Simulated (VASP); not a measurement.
# TiB (I-4m2) in VASP: a series of runs

Runs on TiB. Level: PBE. Tasks: single point.

Program: VASP 6.6.1. These are calculated values, not measurements. Logs are shortened: lines on timing, memory, paths and dates and some standing lists are left out, and cuts for length are marked.

## Step 1: The cell of the first run

Symmetry: I-4m2, No. 119, tetragonal system. The conventional cell has a = 2.927 Å, b = 2.927 Å, c = 4.076 Å, α = 90.00°, β = 90.00°, γ = 90.00°. Ti (site symmetry -4m2) is surrounded by 4 B at 1.78 Å. B (site symmetry -4m2) is surrounded by 4 Ti at 1.78 Å.

## Step 2: Single point, PBE (strain -0.015 along x and y, -0.030 along z, atoms carried along)

The input, INCAR:

```
PREC = Accurate
ENCUT = 520
EDIFF = 1E-6
ISMEAR = 0
SIGMA = 0.15
LREAL = False
LASPH = True
NELM = 80
ALGO = Fast
ISIF = 2
LWAVE = False
LCHARG = False
GGA = PE
NBANDS = 14
```

The input, KPOINTS:

```
Automatic mesh
0
Gamma
  20 20 20
```

The input, POSCAR:

```
TiB
1.0
    0.0000000000      2.0694850000      2.0379700000
    2.0694850000      0.0000000000      2.0379700000
    2.0694850000      2.0694850000      0.0000000000
Ti B
1 1
Direct
    0.7500000000      0.7500000000      0.7500000000
    0.0000000000      0.0000000000      0.0000000000
```

Potentials or basis: VASP PAW PBE potentials, release 64 (Ti_sv, B).

Launch:

```console
cat potpaw_PBE.64/Ti_sv/POTCAR potpaw_PBE.64/B/POTCAR > POTCAR
mpirun -np 1 vasp_std > vasp.out
```

OUTCAR:

```text
PREC = Accurate
   ENCUT = 520
   EDIFF = 1E-6
   ISMEAR = 0
   LREAL = False
   LASPH = True
   NELM = 80
   ISIF = 2
   GGA = PE

 ion  position               nearest neighbor table
   1  0.750  0.750  0.750-   2 1.78   2 1.78   2 1.78   2 1.78
   2  0.000  0.000  0.000-   1 1.78   1 1.78   1 1.78   1 1.78

  LATTYP: Found a body centered tetragonal cell.
 ALAT       =     2.9266937541
 C/A-ratio  =     1.3926773152

  Lattice vectors:

 A1 = (   0.0000000000,  -2.0694850000,  -2.0379700000)
 A2 = (   0.0000000000,   2.0694850000,  -2.0379700000)
 A3 = (   2.0694850000,   0.0000000000,   2.0379700000)

Analysis of symmetry for initial positions (statically):
=====================================================================
 Subroutine PRICEL returns:
 Original cell was already a primitive cell.

 Routine SETGRP: Setting up the symmetry group for a
 body centered tetragonal supercell.

 Subroutine GETGRP returns: Found  8 space group operations
 (whereof  8 operations were pure point group operations)
 out of a pool of 16 trial point group operations.

The static configuration has the point symmetry D_2d.

Analysis of symmetry for dynamics (positions and initial velocities):
=====================================================================
 Subroutine PRICEL returns:
 Original cell was already a primitive cell.

 Routine SETGRP: Setting up the symmetry group for a
 body centered tetragonal supercell.

 Subroutine GETGRP returns: Found  8 space group operations
 (whereof  8 operations were pure point group operations)
 out of a pool of 16 trial point group operations.

The dynamic configuration has the point symmetry D_2d.

 Subroutine INISYM returns: Found  8 space group operations
 (whereof  8 operations are pure point group operations),
 and found     1 'primitive' translations

----------------------------------------------------------------------------------------

                                     Primitive cell

  volume of cell :      17.4563

  direct lattice vectors                    reciprocal lattice vectors
     0.000000000  2.069485000  2.037970000    -0.241606003  0.241606003  0.245342179
     2.069485000  0.000000000  2.037970000     0.241606003 -0.241606003  0.245342179
     2.069485000  2.069485000  0.000000000     0.241606003  0.241606003 -0.245342179

  length of vectors
     2.904494773  2.904494773  2.926693754     0.420642017  0.420642017  0.420642017

  position of ions in fractional coordinates (direct lattice)
     0.750000000  0.750000000  0.750000000
     0.000000000  0.000000000  0.000000000

  ion indices of the primitive-cell ions
   primitive index   ion index
                 1           1
                 2           2

----------------------------------------------------------------------------------------

 KPOINTS: Automatic mesh

Automatic generation of k-mesh.
 Grid dimensions read from file:
 generate k-points for:   20   20   20

 Generating k-lattice:

  Cartesian coordinates                     Fractional coordinates (reciprocal lattice)
    -0.012080300  0.012080300  0.012267109     0.050000000 -0.000000000  0.000000000
     0.012080300 -0.012080300  0.012267109    -0.000000000  0.050000000  0.000000000
     0.012080300  0.012080300 -0.012267109     0.000000000  0.000000000  0.050000000

  Length of vectors
     0.021032101  0.021032101  0.021032101

  Shift w.r.t. Gamma in fractional coordinates (k-lattice)
     0.000000000  0.000000000  0.000000000

 Subroutine IBZKPT returns following result:
 ===========================================

 Found    641 irreducible k-points:

 Following reciprocal coordinates:
            Coordinates               Weight
  0.000000  0.000000  0.000000      1.000000
  0.050000  0.000000  0.000000      8.000000
  0.100000 -0.000000  0.000000      8.000000
  0.150000 -0.000000  0.000000      8.000000
  0.200000 -0.000000  0.000000      8.000000
  0.250000  0.000000  0.000000      8.000000
[... 16 lines left out ...]
 -0.400000  0.050000  0.000000      8.000000
 -0.350000  0.050000  0.000000      8.000000
 [... further k-points ...]
   k-points           NKPTS =    641   k-points in BZ     NKDIM =    641   number of bands    NBANDS=     14
   number of dos      NEDOS =    301   number of ions     NIONS =      2
   total plane-waves  NPLWV =  13824
   dimension x,y,z NGX =    24 NGY =   24 NGZ =   24
   dimension x,y,z NGXF=    48 NGYF=   48 NGZF=   48
   ions per type =               1   1
   NGX,Y,Z   is equivalent  to a cutoff of  13.74, 13.74, 13.63 a.u.
   NGXF,Y,Z  is equivalent  to a cutoff of  27.47, 27.47, 27.27 a.u.
 SYSTEM =  unknown system
   PREC   = accura    normal or accurate (medium, high low for compatibility)
   ISTART =      0    job   : 0-new  1-cont  2-samecut
   ICHARG =      2    charge: 1-file 2-atom 10-const
   ISPIN  =      1    spin polarized calculation?
   LNONCOLLINEAR =      F non collinear calculations
   LSORBIT =      F    spin-orbit coupling
   LASPH  =      T    aspherical Exc in radial PAW
   ENCUT  =  520.0 eV  38.22 Ry    6.18 a.u.   5.40  5.40  5.44*2*pi/ulx,y,z
   NELM   =     80;   NELMIN=  2; NELMDL= -5     # of ELM steps
   EDIFF  = 0.1E-05   stopping-criterion for ELM
   LREAL  =      F    real-space projection
   EDIFFG = 0.1E-04   stopping-criterion for IOM
   NSW    =      0    number of steps for IOM
   IBRION =     -1    ionic relax: 0-MD 1-quasi-New 2-CG
   NFREE  =      0    steps in history (QN), initial steepest desc. (CG)
   ISIF   =      2    stress and relaxation
   ISYM   =      2    0-nonsym 1-usesym 2-fastsym
   POTIM  = 0.5000    time-step for ionic-motion
   TEBEG  =    0.0;   TEEND  =   0.0 temperature during run
   PSTRESS=    0.0 pullay stress
   NELECT =      15.0000    total number of electrons
   NUPDOWN=      -1.0000    fix difference up-down
   EMIN   =  10.00;   EMAX   =-10.00  energy-range for DOS
   EFERMI =   0.00;   METHOD = LEGACY
   ISMEAR =     0;   SIGMA  =   0.15  broadening in eV -4-tet -1-fermi 0-gaus
   EFERMI_NEDOS =   21; number of points for ismear=-14 and -15
   IALGO  =     68    algorithm
   IMIX   =      4    mixing-type and parameters
     AMIX     =   0.40;   BMIX     =  1.00
     AMIX_MAG =   1.60;   BMIX_MAG =  1.00
  volume/ion in A,a.u.               =       8.73        58.90
  Fermi-wavevector in a.u.,A,eV,Ry     =   1.556400  2.941169 32.958481  2.422380
  Thomas-Fermi vector in A             =   2.660201
   LORBIT       =      0    0 simple, 1 ext, 2 COOP (PROOUT), +10 PAW based schemes
   GGA     = PE    functional components
   LHFCALC =     F    Hartree Fock is set to
   AEXX    =    0.0000 exact exchange contribution
   IVDW    =     0    specifies the selected vdW correction
   LEPSILON=     F    determine dielectric tensor
   LRPA    =     F    only Hartree local field effects (RPA)
 non-spin polarized calculation
 RMM-DIIS sequential band-by-band and
 Gauss-broadening in eV      SIGMA  =   0.15
  energy-cutoff  :      520.00
  volume of cell :       17.46
 maximum number of plane-waves:       495
 NGX is ok and might be reduce to    24
   NGX = 11   NGY = 11   NGZ = 11

 number of electron      15.0000001 magnetization

 Free energy of the ion-electron system (eV)
  ---------------------------------------------------
  ext. energy  EPLUGINS =         0.00000000
  ---------------------------------------------------
  free energy    TOTEN  =        -9.12708123 eV

  energy without entropy =       -9.11933034  energy(sigma->0) =       -9.12320578

 E-fermi :  10.0077     XC(G=0): -13.0741

 val. band max:       10.0064124133   @ k =  -0.0500   0.3500   0.3000
 cond. band min:      10.0106208889   @ k =  -0.4500  -0.0000   0.2500
 fundamental gap:      0.0042084756
 Fermi energy:        10.0077206196

 k-point     1 :       0.0000    0.0000    0.0000
  band No.  band energies     occupation
      1     -44.7368      2.00000
      2     -20.7867      2.00000
      3     -20.7867      2.00000
      4     -20.7694      2.00000
      5       0.8602      2.00000
      6       7.8857      2.00000
      7       7.8857      2.00000
      8       7.9411      2.00000
      9      13.3372      0.00000
     10      13.5282      0.00000
     11      22.8789      0.00000
     12      23.2372      0.00000
     13      23.2372      0.00000
     14      23.4991      0.00000

 k-point     2 :       0.0500    0.0000    0.0000
  band No.  band energies     occupation
      1     -44.7332      2.00000
      2     -20.8077      2.00000
      3     -20.7905      2.00000
      4     -20.7764      2.00000
      5       0.9367      2.00000
      6       7.8691      2.00000
      7       7.9196      2.00000
      8       7.9651      2.00000
      9      13.3043      0.00000
     10      13.4917      0.00000
     11      22.8716      0.00000
     12      23.2343      0.00000
     13      23.2749      0.00000
     14      23.4885      0.00000

 k-point     3 :       0.1000   -0.0000    0.0000
  band No.  band energies     occupation
      1     -44.7228      2.00000
      2     -20.8773      2.00000
      3     -20.8013      2.00000
      4     -20.7874      2.00000
      5       1.1614      2.00000
      6       7.7961      2.00000
      7       8.0151      2.00000
      8       8.0601      2.00000
      9      13.2219      0.00000
     10      13.3980      0.00000
     11      22.5705      0.00000
     12      23.3568      0.00000
     13      23.4356      0.00000
     14      23.5202      0.00000
[... 324 lines left out ...]
 k-point    23 :      -0.4000    0.0500    0.0000
  band No.  band energies     occupation
      1     -44.5968      2.00000
      2     -21.6649      2.00000
      3     -20.9240      2.00000
      4     -20.9218      2.00000
      5       4.1707      2.00000
      6       7.4931      2.00000
      7       8.6250      2.00000
      8       8.6946      2.00000
      9      13.9157      0.00000
     10      14.3253      0.00000
     11      16.8446      0.00000
     12      20.8516      0.00000
     13      21.3041      0.00000
     14      22.9598      0.00000

 k-point    24 :      -0.3500    0.0500    0.0000
  band No.  band energies     occupation
      1     -44.6116      2.00000
      2     -21.5762      2.00000
      3     -20.9121      2.00000
      4     -20.9059      2.00000
      5       3.8078      2.00000
      6       7.4115      2.00000
      7       8.6202      2.00000
      8       8.6821      2.00000
      9      13.4998      0.00000
     10      14.0662      0.00000
     11      17.6475      0.00000
     12      21.3297      0.00000
     13      21.9498      0.00000
     14      23.2778      0.00000

 [... further k-points ...]

------------------------ aborting loop because EDIFF is reached ----------------------------------------

  FORCE on cell =-STRESS in cart. coord.  units (eV):
  Direction    XX          YY          ZZ          XY          YZ          ZX
  --------------------------------------------------------------------------------------
  -------------------------------------------------------------------------------------
  Total       16.2750937     16.2750937     15.8148137      0.0000000      0.0000000      0.0000000
  in kB     1493.7631133   1493.7631133   1451.5176236      0.0000000      0.0000000      0.0000000
  external PRESSURE =    1479.6812834 kB  Pullay stress =       0.0000000 kB

 VOLUME and BASIS-vectors are now :
 -----------------------------------------------------------------------------
  energy-cutoff  :      520.00
  volume of cell :       17.46
      direct lattice vectors                 reciprocal lattice vectors
     0.000000000  2.069485000  2.037970000    -0.241606003  0.241606003  0.245342179
     2.069485000  0.000000000  2.037970000     0.241606003 -0.241606003  0.245342179
     2.069485000  2.069485000  0.000000000     0.241606003  0.241606003 -0.245342179

 POSITION                                       TOTAL-FORCE (eV/Angst)
 -----------------------------------------------------------------------------------
      3.10423      3.10423      3.05696        -0.000000     -0.000000      0.000000
      0.00000      0.00000      0.00000         0.000000      0.000000     -0.000000
 -----------------------------------------------------------------------------------
    total drift:                                0.000001      0.000001     -0.000001

  FREE ENERGIE OF THE ION-ELECTRON SYSTEM (eV)
  ---------------------------------------------------
  free  energy   TOTEN  =        -9.1270812335 eV

  energy  without entropy=       -9.1193303353  energy(sigma->0) =       -9.12320578
```

Wall time 3 min (1 thread of AMD EPYC 9R45 (Zen 5), shared host); peak memory 0.24 GiB.

Results:

* Free energy: -9.1271 eV
* Pressure: 148.0 GPa
* Band gap on the k mesh: none (metal or under the smearing width)

Levels at points of the mesh, in eV from the Fermi level:
```csv
k point,band 6,band 7,band 8,band 9,band 10,band 11
"(0.00, 0.00, 0.00)",-2.12,-2.12,-2.07,3.33,3.52,12.87
"(0.50, 0.00, 0.00)",-2.38,-1.45,-1.29,4.38,4.46,6.36
"(0.50, 0.50, 0.00)",-4.29,1.43,2.03,2.03,5.01,6.47
"(0.50, 0.00, 0.50)",-4.24,1.17,2.05,2.17,5.02,6.42
```

Caveat: the cell as given lies far from equilibrium; so large a pressure means that the cell lies far from this level's equilibrium, or that cutoff or potentials fall short.

## Step 3: Single point, PBE (strain -0.030 along x and y, -0.030 along z, atoms carried along)

The input, INCAR:

```
PREC     = Accurate       # precision mode
ENCUT    = 520            # plane-wave cutoff, eV
EDIFF    = 1E-6           # SCF threshold, eV
ISMEAR   = 0              # smearing method
SIGMA    = 0.15           # smearing width, eV
LREAL    = F              # projectors in reciprocal space
LASPH    = T              # aspherical terms in the spheres
NELM     = 60             # most SCF steps
ALGO     = Normal         # electronic algorithm
ISIF     = 2              # what is computed and relaxed
LWAVE    = F              # write WAVECAR
LCHARG   = F              # write CHGCAR
GGA      = PE             # functional
NBANDS   = 14             # bands
```

The input, KPOINTS:

```
regular mesh
0
Gamma
  20 20 20
```

The input, POSCAR:

```
TiB
1.0
    0.0000000000      2.0379700000      2.0379700000
    2.0379700000      0.0000000000      2.0379700000
    2.0379700000      2.0379700000      0.0000000000
Ti B
1 1
Direct
    0.7500000000      0.7500000000      0.7500000000
    0.0000000000      0.0000000000      0.0000000000
```

Potentials or basis: VASP PAW PBE potentials, release 64 (Ti_sv, B).

Launch:

```console
cat potpaw_PBE.64/Ti_sv/POTCAR potpaw_PBE.64/B/POTCAR > POTCAR
mpirun -np 1 vasp_std > vasp.out
```

It took 43 s on 1 thread of AMD EPYC 9R45 (Zen 5), shared host; peak memory 0.15 GiB.

It converged, with:

| Property | Result |
| --- | --- |
| Free energy | -8.6108 eV |
| Pressure | 164.1 GPa |
| Band gap on the k mesh | none (metal or under the smearing width) |

Levels at points of the mesh, in eV from the Fermi level:
```tsv
k point	band 6	band 7	band 8	band 9	band 10	band 11
(0.00, 0.00, 0.00)	-2.20	-2.20	-2.20	3.50	3.50	13.17
(0.50, 0.00, 0.00)	-2.31	-1.44	-1.44	4.54	4.54	6.58
(0.50, 0.50, 0.00)	-4.24	1.38	2.19	2.19	5.16	6.68
```

Caveat: the cell as given lies far from equilibrium; so large a pressure means that the cell lies far from this level's equilibrium, or that cutoff or potentials fall short.
